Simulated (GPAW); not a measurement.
HfPbO3:

```
Pb Hf O
1.0
     4.15548    0.00000    0.00000
     0.00000    4.15548    0.00000
     0.00000    0.00000    4.15548
Pb Hf O
1 1 3
Cartesian
  0.0000 0.0000 0.0000
  2.0777 2.0777 2.0777
  2.0777 2.0777 0.0000
  2.0777 0.0000 2.0777
  0.0000 2.0777 2.0777
```

The cell comes from a database or a generator and needn't be the stable form of this composition.

Base run:

```yaml
Program: GPAW 26.7.0
Functional: PBEsol
Potentials_or_basis: PAW data sets generated in the run's folder for this functional
Cutoff: 800 eV
Basis: pw
k_mesh: 7 × 7 × 7
Occupations: fermi-dirac, width 0.05 eV
Spin: no spin polarisation
Hubbard_terms: Hf d U = 8 eV
```

Its results: pressure 6.7 GPa.

Question: After a change of settings the same cell gave: pressure 1.0 GPa. Which change was it?
A. hubbard terms from Hf d U = 8 eV to Hf d U = 4 eV
B. hubbard terms from Hf d U = 8 eV to Hf d U = 6 eV
C. hubbard terms from Hf d U = 8 eV to none

Answer: A.

Wall times with 5 atoms in the input: PBEsol band structure, 3.6 min; PBEsol+U band structure (6 runs), 3.6 to 3.9 min each. They ran on one thread of Arm Neoverse V2. This isn't a like-for-like benchmark. The hosts were shared with other jobs.
